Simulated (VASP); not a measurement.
# TaS2 in VASP: notebook

Aim: see how the results for TaS2 move with the level of theory and the settings. Levels: LDA, PBE+D3(BJ). Tasks: relaxation of cell and atoms.

Everything below comes from runs of VASP 6.6.1. Logs are shortened: lines on timing, memory, paths and dates and some standing lists are left out, and cuts for length are marked.

### 1 The structure

The cell holds a slab with vacuum, 3 atoms: a = 3.314 Å, b = 3.314 Å, c = 21.116 Å, α = 90.00°, β = 90.00°, γ = 120.00°.

### 2 Relaxation of cell and atoms, LDA

INCAR

```
PREC = Accurate
ENCUT = 600
EDIFF = 1E-6
ISMEAR = 0
SIGMA = 0.03
LREAL = F
LASPH = T
NELM = 80
ALGO = Normal
ISIF = 3
LWAVE = F
LCHARG = F
IBRION = 2
NSW = 90
EDIFFG = -0.01
LATTICE_CONSTRAINTS = .TRUE. .TRUE. .FALSE.
```

KPOINTS

```
regular mesh
0
Gamma
  12 12 1
```

POSCAR

```
TaS2
1.0
    3.3140000000      0.0000000000      0.0000000000
   -1.6570000000      2.8700081900      0.0000000000
    0.0000000000      0.0000000000     21.1161872000
S Ta
2 1
Direct
    0.6666666700      0.3333333300      0.4262133100
    0.6666666700      0.3333333300      0.5737866900
    0.0000000000      0.0000000000      0.5000000000
```

Potentials or basis: VASP PAW LDA potentials, release 64 (S, Ta_pv).

Run with:

```bash
$ cat potpaw_LDA.64/S/POTCAR potpaw_LDA.64/Ta_pv/POTCAR > POTCAR
$ mpirun -np 1 vasp_std > vasp.out
```

OUTCAR:

```text
PREC = Accurate
   ENCUT = 600
   EDIFF = 1E-6
   ISMEAR = 0
   LREAL = F
   LASPH = T
   NELM = 80
   ISIF = 3
   IBRION = 2
   NSW = 90
   EDIFFG = -0.01

 ion  position               nearest neighbor table
   1  0.667  0.333  0.426-   3 2.47   3 2.47   3 2.47
   2  0.667  0.333  0.574-   3 2.47   3 2.47   3 2.47
   3  0.000  0.000  0.500-   1 2.47   2 2.47   1 2.47   2 2.47   1 2.47   2 2.47

  LATTYP: Found a hexagonal cell.
 ALAT       =     3.3140000000
 C/A-ratio  =     6.3718126735

  Lattice vectors:

 A1 = (   3.3140000000,   0.0000000000,   0.0000000000)
 A2 = (  -1.6570000000,   2.8700081900,   0.0000000000)
 A3 = (   0.0000000000,   0.0000000000,  21.1161872000)

Analysis of symmetry for initial positions (statically):
=====================================================================
 Subroutine PRICEL returns:
 Original cell was already a primitive cell.

 Routine SETGRP: Setting up the symmetry group for a
 hexagonal supercell.

 Subroutine GETGRP returns: Found 12 space group operations
 (whereof 12 operations were pure point group operations)
 out of a pool of 24 trial point group operations.

The static configuration has the point symmetry D_3h.

Analysis of symmetry for dynamics (positions and initial velocities):
=====================================================================
 Subroutine PRICEL returns:
 Original cell was already a primitive cell.

 Routine SETGRP: Setting up the symmetry group for a
 hexagonal supercell.

 Subroutine GETGRP returns: Found 12 space group operations
 (whereof 12 operations were pure point group operations)
 out of a pool of 24 trial point group operations.

The dynamic configuration has the point symmetry D_3h.

 Subroutine INISYM returns: Found 12 space group operations
 (whereof 12 operations are pure point group operations),
 and found     1 'primitive' translations

----------------------------------------------------------------------------------------

                                     Primitive cell

  volume of cell :     200.8404

  direct lattice vectors                    reciprocal lattice vectors
     3.314000000  0.000000000  0.000000000     0.301750151  0.174215531  0.000000000
    -1.657000000  2.870008190  0.000000000     0.000000000  0.348431061  0.000000000
     0.000000000  0.000000000 21.116187200     0.000000000  0.000000000  0.047357034

  length of vectors
     3.314000000  3.314000002 21.116187200     0.348431062  0.348431061  0.047357034

  position of ions in fractional coordinates (direct lattice)
     0.666666670  0.333333330  0.426213310
     0.666666670  0.333333330  0.573786690
     0.000000000  0.000000000  0.500000000

  ion indices of the primitive-cell ions
   primitive index   ion index
                 1           1
                 2           2
                 3           3

----------------------------------------------------------------------------------------

 KPOINTS: regular mesh

Automatic generation of k-mesh.
 Grid dimensions read from file:
 generate k-points for:   12   12    1

 Generating k-lattice:

  Cartesian coordinates                     Fractional coordinates (reciprocal lattice)
     0.025145846  0.014517961  0.000000000     0.083333333 -0.000000000  0.000000000
     0.000000000  0.029035922  0.000000000     0.000000000  0.083333333  0.000000000
     0.000000000  0.000000000  0.047357034     0.000000000  0.000000000  1.000000000

  Length of vectors
     0.029035922  0.029035922  0.047357034

  Shift w.r.t. Gamma in fractional coordinates (k-lattice)
     0.000000000  0.000000000  0.000000000

 Subroutine IBZKPT returns following result:
 ===========================================

 Found     19 irreducible k-points:

 Following reciprocal coordinates:
            Coordinates               Weight
  0.000000  0.000000  0.000000      1.000000
  0.083333  0.000000  0.000000      6.000000
  0.166667  0.000000  0.000000      6.000000
  0.250000 -0.000000  0.000000      6.000000
  0.333333  0.000000  0.000000      6.000000
  0.416667  0.000000  0.000000      6.000000
[... 11 lines left out ...]
  0.333333  0.250000  0.000000     12.000000
  0.333333  0.333333  0.000000      2.000000
   k-points           NKPTS =     19   k-points in BZ     NKDIM =     19   number of bands    NBANDS=     15
   number of dos      NEDOS =    301   number of ions     NIONS =      3
   total plane-waves  NPLWV = 141120
   dimension x,y,z NGX =    28 NGY =   28 NGZ =  180
   dimension x,y,z NGXF=    56 NGYF=   56 NGZF=  360
   ions per type =               2   1
   NGX,Y,Z   is equivalent  to a cutoff of  14.05, 14.05, 14.17 a.u.
   NGXF,Y,Z  is equivalent  to a cutoff of  28.09, 28.09, 28.34 a.u.
 SYSTEM =  unknown system
   PREC   = accura    normal or accurate (medium, high low for compatibility)
   ISTART =      0    job   : 0-new  1-cont  2-samecut
   ICHARG =      2    charge: 1-file 2-atom 10-const
   ISPIN  =      1    spin polarized calculation?
   LNONCOLLINEAR =      F non collinear calculations
   LSORBIT =      F    spin-orbit coupling
   LASPH  =      T    aspherical Exc in radial PAW
   ENCUT  =  600.0 eV  44.10 Ry    6.64 a.u.   6.62  6.62 42.17*2*pi/ulx,y,z
   NELM   =     80;   NELMIN=  2; NELMDL= -5     # of ELM steps
   EDIFF  = 0.1E-05   stopping-criterion for ELM
   LREAL  =      F    real-space projection
   EDIFFG = -.1E-01   stopping-criterion for IOM
   NSW    =     90    number of steps for IOM
   IBRION =      2    ionic relax: 0-MD 1-quasi-New 2-CG
   NFREE  =      1    steps in history (QN), initial steepest desc. (CG)
   ISIF   =      3    stress and relaxation
   ISYM   =      2    0-nonsym 1-usesym 2-fastsym
   POTIM  = 0.5000    time-step for ionic-motion
   TEBEG  =    0.0;   TEEND  =   0.0 temperature during run
   PSTRESS=    0.0 pullay stress
   NELECT =      23.0000    total number of electrons
   NUPDOWN=      -1.0000    fix difference up-down
   EMIN   =  10.00;   EMAX   =-10.00  energy-range for DOS
   EFERMI =   0.00;   METHOD = LEGACY
   ISMEAR =     0;   SIGMA  =   0.03  broadening in eV -4-tet -1-fermi 0-gaus
   EFERMI_NEDOS =   21; number of points for ismear=-14 and -15
   IALGO  =     38    algorithm
   IMIX   =      4    mixing-type and parameters
     AMIX     =   0.40;   BMIX     =  1.00
     AMIX_MAG =   1.60;   BMIX_MAG =  1.00
  volume/ion in A,a.u.               =      66.95       451.78
  Fermi-wavevector in a.u.,A,eV,Ry     =   0.795000  1.502332  8.599220  0.632025
  Thomas-Fermi vector in A             =   1.901242
   LORBIT       =      0    0 simple, 1 ext, 2 COOP (PROOUT), +10 PAW based schemes
   GGA     = CA    functional components
   LHFCALC =     F    Hartree Fock is set to
   AEXX    =    0.0000 exact exchange contribution
   IVDW    =     0    specifies the selected vdW correction
   LEPSILON=     F    determine dielectric tensor
   LRPA    =     F    only Hartree local field effects (RPA)
 conjugate gradient relaxation of ions
 non-spin polarized calculation
 Gauss-broadening in eV      SIGMA  =   0.03
  energy-cutoff  :      600.00
  volume of cell :      200.84
 maximum number of plane-waves:      6793
 NGX is ok and might be reduce to    28
   NGX = 13   NGY = 13   NGZ = 85

--------------------------------------- Ionic step        1  -------------------------------------------

 number of electron      22.9999999 magnetization

 Free energy of the ion-electron system (eV)
  ---------------------------------------------------
  ext. energy  EPLUGINS =         0.00000000
  ---------------------------------------------------
  free energy    TOTEN  =       -25.39698846 eV

  energy without entropy =      -25.39608924  energy(sigma->0) =      -25.39653885

------------------------ aborting loop because EDIFF is reached ----------------------------------------

  FORCE on cell =-STRESS in cart. coord.  units (eV):
  Direction    XX          YY          ZZ          XY          YZ          ZX
  --------------------------------------------------------------------------------------
  -------------------------------------------------------------------------------------
  Total       -1.5168357     -1.5168357     -1.0752806      0.0000000     -0.0000000      0.0000000
  in kB      -12.1003516    -12.1003516     -8.5779057      0.0000000     -0.0000000      0.0000000
  external PRESSURE =     -10.9262030 kB  Pullay stress =       0.0000000 kB

 VOLUME and BASIS-vectors are now :
 -----------------------------------------------------------------------------
  energy-cutoff  :      600.00
  volume of cell :      200.84
      direct lattice vectors                 reciprocal lattice vectors
     3.314000000  0.000000000  0.000000000     0.301750151  0.174215531  0.000000000
    -1.657000000  2.870008190  0.000000000     0.000000000  0.348431061  0.000000000
     0.000000000  0.000000000 21.116187200     0.000000000  0.000000000  0.047357034
[... 112 lines left out ...]
 POSITION                                       TOTAL-FORCE (eV/Angst)
 -----------------------------------------------------------------------------------
      1.63783      0.94560      9.00785        -0.000000     -0.000000     -0.020952
      1.63783      0.94560     12.10834         0.000000      0.000000      0.020952
      0.00000      0.00000     10.55809         0.000000     -0.000000      0.000000
 -----------------------------------------------------------------------------------
    total drift:                               -0.000017      0.000010     -0.000000

  FREE ENERGIE OF THE ION-ELECTRON SYSTEM (eV)
  ---------------------------------------------------
  free  energy   TOTEN  =       -25.4172957505 eV

  energy  without entropy=      -25.4165630681  energy(sigma->0) =      -25.41692941

--------------------------------------- Ionic step        5  -------------------------------------------

 number of electron      23.0000001 magnetization

 Free energy of the ion-electron system (eV)
  ---------------------------------------------------
  ext. energy  EPLUGINS =         0.00000000
  ---------------------------------------------------
  free energy    TOTEN  =       -25.41731643 eV

  energy without entropy =      -25.41658499  energy(sigma->0) =      -25.41695071

 E-fermi :  -3.0246     XC(G=0):  -3.5893

 val. band max:       -3.0246942013   @ k =   0.2500  -0.0000   0.0000
 cond. band min:      -2.9586163838   @ k =   0.3333   0.1667   0.0000
 fundamental gap:      0.0660778175
 Fermi energy:        -3.0246485165

 k-point     1 :       0.0000    0.0000    0.0000
  band No.  band energies     occupation
      1     -37.2100      2.00000
      2     -37.0528      2.00000
      3     -37.0528      2.00000
      4     -17.1116      2.00000
      5     -15.4320      2.00000
      6      -8.7153      2.00000
      7      -5.4207      2.00000
      8      -5.4207      2.00000
      9      -4.5733      2.00000
     10      -4.2112      2.00000
     11      -4.2112      2.00000
     12      -2.0369      0.00000
     13       0.4232      0.00000
     14       0.4232      0.00000
     15       0.5467      0.00000
[... 344 lines left out ...]
 POSITION                                       TOTAL-FORCE (eV/Angst)
 -----------------------------------------------------------------------------------
      1.63793      0.94566      9.00694        -0.000000      0.000000     -0.001763
      1.63793      0.94566     12.10925        -0.000000      0.000000      0.001763
     -1.63793      2.83697     10.55809         0.000000     -0.000000      0.000000
 -----------------------------------------------------------------------------------
    total drift:                               -0.000017      0.000010     -0.000000

  FREE ENERGIE OF THE ION-ELECTRON SYSTEM (eV)
  ---------------------------------------------------
  free  energy   TOTEN  =       -25.4173164302 eV

  energy  without entropy=      -25.4165849897  energy(sigma->0) =      -25.41695071

 reached required accuracy - stopping structural energy minimisation
```

Run time: 2.9 min. Hardware: 1 thread of Intel Xeon Platinum 8488C (Sapphire Rapids), shared host; peak memory 0.34 GiB.

Results:

```
Free energy                            : -25.4173 eV
Relaxed volume                         : 65.41 Å³/atom
Relaxed cell                           : a = 3.276 Å, b = 3.276 Å, c = 21.116 Å, α = 90.00°, β = 90.00°, γ = 120.00°
Space group after relaxing (to 0.05 Å) : P-6m2 (No. 187)
Energy gained by relaxing              : 6.8 meV/atom
Ionic steps                            : 5
Band gap on the k mesh                 : none (metal or under the smearing width)
```

Step by step:
```csv
step,energy change (eV),largest force (eV/Å),pressure (GPa),volume (Å³)
1,0.0000,0.3429,-1.09,200.84
2,0.0077,0.4626,1.43,191.16
3,-0.0203,0.0136,0.00,196.31
4,-0.0203,0.0210,0.02,196.22
5,-0.0203,0.0018,0.00,196.24
```

Final structure:
```cif
data_structure
_symmetry_space_group_name_H-M 'P 1'
_symmetry_Int_Tables_number 1
_cell_length_a 3.2759
_cell_length_b 3.2759
_cell_length_c 21.1162
_cell_angle_alpha 90.000
_cell_angle_beta 90.000
_cell_angle_gamma 120.000
_cell_volume 196.24
loop_
_atom_site_label
_atom_site_type_symbol
_atom_site_fract_x
_atom_site_fract_y
_atom_site_fract_z
_atom_site_occupancy
S1 S 0.66667 0.33333 0.42654 1
S2 S 0.66667 0.33333 0.57346 1
Ta1 Ta 0.00000 0.00000 0.50000 1
```

Spin-orbit coupling is left out, which matters for the levels of Ta. LDA usually gives volumes a few per cent too small.

### 3 Relaxation of cell and atoms, LDA

This run uses another cell than the first one, of 65.41 Å³/atom, 0.977 times its volume.

INCAR: that of step 2 with these lines changed.

```diff
@@ -2,3 +2,3 @@
 ENCUT = 600
-EDIFF = 1E-6
+EDIFF = 1E-7
 ISMEAR = 0
@@ -14,3 +14,3 @@
 NSW = 90
-EDIFFG = -0.01
+EDIFFG = -0.005
 LATTICE_CONSTRAINTS = .TRUE. .TRUE. .FALSE.
```

KPOINTS is that of step 2.

POSCAR

```
TaS2                                    
1.0
    3.2758550965      0.0000000000      0.0000000000
   -1.6379275483      2.8369737345      0.0000000000
    0.0000000000      0.0000000000     21.1161872000
  S               Ta            
     2     1
Direct
     0.6666666699999979    0.3333333300000021    0.4265420185979260
     0.6666666699999979    0.3333333300000021    0.5734579814020740
     0.0000000000000000    1.0000000000000000    0.5000000000000000
```

Potentials or basis: VASP PAW LDA potentials, release 64 (S, Ta_pv).

Run with:

```bash
$ cat potpaw_LDA.64/S/POTCAR potpaw_LDA.64/Ta_pv/POTCAR > POTCAR
$ mpirun -np 1 vasp_std > vasp.out
```

Run time: 1.8 min. Hardware: 1 thread of Intel Xeon Platinum 8488C (Sapphire Rapids), shared host; peak memory 0.34 GiB.

It converged, with:

| Quantity | Value |
| --- | --- |
| Free energy | -25.4172 eV |
| Relaxed volume | 65.39 Å³/atom |
| Relaxed cell | a = 3.275 Å, b = 3.275 Å, c = 21.116 Å, α = 90.00°, β = 90.00°, γ = 120.00° |
| Space group after relaxing (to 0.05 Å) | P-6m2 (No. 187) |
| Energy gained by relaxing | 0.0 meV/atom |
| Ionic steps | 3 |
| Largest force after relaxing | 0.004 eV/Å |
| Band gap on the k mesh | none (metal or under the smearing width) |

Forces in eV/Å, atoms in the order of the input:
```
S    0.000  0.000 -0.004
S    0.000  0.000  0.004
Ta   0.000  0.000  0.000
```

Final structure:
```
S Ta
1.0
     3.27532    0.00000    0.00000
    -1.63766    2.83651    0.00000
     0.00000    0.00000   21.11619
S Ta
2 1
Cartesian
  1.6377 0.9455 9.0069
  1.6377 0.9455 12.1093
  0.0000 0.0000 10.5581
```

Levels at points of the mesh, in eV from the Fermi level:
| k point | band 9 | band 10 | band 11 | band 12 | band 13 | band 14 |
| --- | --- | --- | --- | --- | --- | --- |
| (0.00, 0.00, 0.00) | -1.55 | -1.19 | -1.19 | 0.99 | 3.45 | 3.45 |
| (0.50, 0.00, 0.00) | -2.90 | -1.52 | -1.07 | -0.24 | 3.86 | 4.23 |

Spin-orbit coupling is left out, which matters for the levels of Ta.

### 4 Relaxation of cell and atoms, PBE+D3(BJ)

INCAR

```
ALGO     = Normal         # electronic algorithm
EDIFF    = 1E-6           # SCF threshold, eV
EDIFFG   = -0.01          # ionic threshold
ENCUT    = 600            # plane-wave cutoff, eV
GGA      = PE             # functional
IBRION   = 2              # ionic algorithm
ISIF     = 3              # what is computed and relaxed
ISMEAR   = 0              # smearing method
IVDW     = 12             # dispersion correction
KPAR     = 4            
LASPH    = True           # aspherical terms in the spheres
LATTICE_CONSTRAINTS= .TRUE. .TRUE. .FALSE.
LCHARG   = False          # write CHGCAR
LREAL    = False          # projectors in reciprocal space
LWAVE    = False          # write WAVECAR
NELM     = 80             # most SCF steps
NSW      = 90             # ionic steps
PREC     = Accurate       # precision mode
SIGMA    = 0.03           # smearing width, eV
```

KPOINTS

```
k-points
0
Gamma
  12 12 1
```

POSCAR

```
TaS2
1.0
    3.3140000000      0.0000000000      0.0000000000
   -1.6570000000      2.8700081900      0.0000000000
    0.0000000000      0.0000000000     21.1161872000
S Ta
2 1
Direct
    0.6666666700      0.3333333300      0.4262133100
    0.6666666700      0.3333333300      0.5737866900
    0.0000000000      0.0000000000      0.5000000000
```

Potentials or basis: VASP PAW PBE potentials, release 64 (S, Ta_pv).

Run with:

```bash
$ cat potpaw_PBE.64/S/POTCAR potpaw_PBE.64/Ta_pv/POTCAR > POTCAR
$ mpirun -np 4 vasp_std > vasp.out
```

Wall time 68 s (4 MPI ranks of Intel Xeon Platinum 8488C (Sapphire Rapids), shared host); peak memory 0.45 GiB.

The run converged. Its results:

```
Free energy                            : -24.0774 eV
Relaxed volume                         : 66.79 Å³/atom
Relaxed cell                           : a = 3.310 Å, b = 3.310 Å, c = 21.116 Å, α = 90.00°, β = 90.00°, γ = 120.00°
Space group after relaxing (to 0.05 Å) : P-6m2 (No. 187)
Energy gained by relaxing              : 0.6 meV/atom
Ionic steps                            : 5
Band gap on the k mesh                 : none (metal or under the smearing width)
Dispersion energy per atom             : -0.289 eV
```

Forces in eV/Å, atoms in the order of the input:
```
S    0.000  0.000  0.003
S    0.000  0.000 -0.003
Ta   0.000  0.000  0.000
```

Step by step:
```tsv
step	energy change (eV)	largest force (eV/Å)	pressure (GPa)	volume (Å³)
1	0.0000	0.1684	0.17	200.84
2	-0.0012	0.0036	-0.11	201.24
3	-0.0013	0.0234	-0.09	201.19
4	-0.0017	0.0094	0.01	200.17
5	-0.0017	0.0026	0.00	200.38
```

Final structure:
```
CELL_PARAMETERS angstrom
3.31019 0.00000 0.00000
-1.65509 2.86670 0.00000
0.00000 0.00000 21.11619
ATOMIC_POSITIONS crystal
S 0.66667 0.33333 0.42571
S 0.66667 0.33333 0.57429
Ta 0.00000 0.00000 0.50000
```

Levels at points of the mesh, in eV from the Fermi level:
| k point | band 9 | band 10 | band 11 | band 12 | band 13 | band 14 |
| --- | --- | --- | --- | --- | --- | --- |
| (0.00, 0.00, 0.00) | -1.60 | -1.24 | -1.24 | 0.97 | 3.32 | 3.32 |
| (0.50, 0.00, 0.00) | -2.88 | -1.60 | -1.20 | -0.28 | 3.72 | 4.09 |

Spin-orbit coupling is left out, which matters for the levels of Ta.

(Continued in part 2 of 2.)
